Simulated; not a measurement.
## Relaxing SrSi2

All numbers below come from DFT PBE, scalar-relativistic, plane waves, PAW.

The start is a database structure of SrSi2, space group P4_332 (No. 212).

Input of the last, converged step (default PAW datasets):

```yaml
crystal:
  lattice:
    - [6.56230454, 0.0, 0.0]
    - [0.0, 6.56230454, 0.0]
    - [0.0, 0.0, 6.56230454]
  atoms:
    - { symbol: Sr, position: [0.125, 0.125, 0.125] }
    - { symbol: Sr, position: [0.625, 0.375, 0.875] }
    - { symbol: Sr, position: [0.375, 0.875, 0.625] }
    - { symbol: Sr, position: [0.875, 0.625, 0.375] }
    - { symbol: Si, position: [0.4225546519, 0.4225546519, 0.4225546519] }
    - { symbol: Si, position: [0.3274453481, 0.6725546519, 0.1725546519] }
    - { symbol: Si, position: [0.0774453481, 0.5774453481, 0.9225546519] }
    - { symbol: Si, position: [0.1725546519, 0.3274453481, 0.6725546519] }
    - { symbol: Si, position: [0.9225546519, 0.0774453481, 0.5774453481] }
    - { symbol: Si, position: [0.8274453481, 0.8274453481, 0.8274453481] }
    - { symbol: Si, position: [0.5774453481, 0.9225546519, 0.0774453481] }
    - { symbol: Si, position: [0.6725546519, 0.1725546519, 0.3274453481] }
basis:
  ecutwfc: 420
kpoints:
  mp_grid: { grid: [6, 6, 6] }
hamiltonian:
  xc: pbe
scf:
  occupations: { method: gaussian, width: 0.1 }
output:
  forces: true
  stress: true
  eigenvalues: true
relax:
  adjacent_minimum: "off"
  f_tol: 0.01
  max_steps: 80
  cell: { stress_tol: 0.05 }
```

Launched as:

```bash
dft run input.yaml --threads 1 --pin off --max-ram 2560MiB --backend cpu --events-out ev --progress --plain --runs-dir out
```

Time: 56 s on 1 thread of Arm Neoverse V2, with other jobs on the host, peak memory 0.51 GiB.

The program printed at the end:

```
SCF converged after 4 iterations
Free energy (F): -19267.747916 eV
Harris-Foulkes:  -19267.747916 eV  (|F-HF|=1.46e-11)
Internal energy: -19267.737110 eV  (E = F + TS)
E sigma→0 (E₀):  -19267.742513 eV
Entropy (-TS):   -0.010806 eV (-0.901 meV/atom)
Fermi energy:    8.303382 eV
--- Per-component energies (eV) ---
  E_band       = -300.100280
  E_kinetic    = 1302.524901
  E_local      = -2727.446982  (includes V_loc(G=0)·N_el)
  E_nonlocal   = 1012.544214
  E_hartree    = 658.701988
  E_xc         = -1136.208905
  E_vxc        = -1024.265958  (∫ρ·V_xc dr)
  E_paw        = -14879.411469  (= ΣΔE_a)
  E_vpaw       = -180.860525  (= ΣTr[D̂ρ^β])
  E_aug_tail   = 0.000048  (compensation charges beyond the density's cutoff)
  E_ewald      = -3498.440905
  E_smearing   = -0.010806  (= −TS)
  E_closure    = 0.000000  (closes the sum)
  Σ components = -19267.747916   (vs F -19267.747916, Δ=0.00e0)
--- Forces (eV/Å), atoms counted from 1 ---
  atom   1  Sr     0.00000000     0.00000000     0.00000000
  atom   2  Sr     0.00000000     0.00000000     0.00000000
  atom   3  Sr     0.00000000     0.00000000     0.00000000
  atom   4  Sr     0.00000000     0.00000000     0.00000000
  atom   5  Si    -0.00059228    -0.00059228    -0.00059228
  atom   6  Si     0.00059228    -0.00059228    -0.00059228
  atom   7  Si     0.00059228     0.00059228    -0.00059228
  atom   8  Si    -0.00059228     0.00059228    -0.00059228
  atom   9  Si    -0.00059228     0.00059228     0.00059228
  atom  10  Si     0.00059228     0.00059228     0.00059228
  atom  11  Si     0.00059228    -0.00059228     0.00059228
  atom  12  Si    -0.00059228    -0.00059228     0.00059228
  max |Σ_I F_I| component: 7.32e-17 eV/Å
--- Stress (GPa, compression-positive) ---
        0.002565       0.000000       0.000000
        0.000000       0.002565       0.000000
        0.000000       0.000000       0.002565
  P = ⅓ Tr σ = 0.0026 GPa (0.026 kbar)
--- Relaxed structure (1 steps of the walk, 1 accepted, 1 SCFs on fresh bases) ---
  F+E_penalty+E_count = -19267.74791614 eV   max|allowed force component| = 5.923e-4 eV/Å   (the final SCF, on the basis selected at the relaxed cell)
  cell:  # Å, volume = 282.5980 Å³
    - [6.56230454, 0.0, 0.0]
    - [0.0, 6.56230454, 0.0]
    - [0.0, 0.0, 6.56230454]
  atoms:
    - { symbol: Sr, position: [0.125000, 0.125000, 0.125000] }
    - { symbol: Sr, position: [0.625, 0.375, 0.875000] }
    - { symbol: Sr, position: [0.375, 0.875000, 0.625] }
    - { symbol: Sr, position: [0.875000, 0.625, 0.375] }
    - { symbol: Si, position: [0.422555, 0.422555, 0.422555] }
    - { symbol: Si, position: [0.327445, 0.672555, 0.172555] }
    - { symbol: Si, position: [0.077445, 0.577445, 0.922555] }
    - { symbol: Si, position: [0.172555, 0.327445, 0.672555] }
    - { symbol: Si, position: [0.922555, 0.077445, 0.577445] }
    - { symbol: Si, position: [0.827445, 0.827445, 0.827445] }
    - { symbol: Si, position: [0.577445, 0.922555, 0.077445] }
    - { symbol: Si, position: [0.672555, 0.172555, 0.327445] }
```

Absolute energies hang on the potentials; compare differences alone.

The result has space group P4_332 (No. 212). Sr has 8 Si at 3.27–3.38 Å; around Si lie 3 Si at 2.40 Å.

Against the elements it lies at -0.37 eV/atom. The zero of energy is the elements' standard structures at the same level; no fitted shifts are applied.

For metals, differences of a few meV/atom aren't resolved.

A structure relaxed within its symmetry needn't be a true minimum.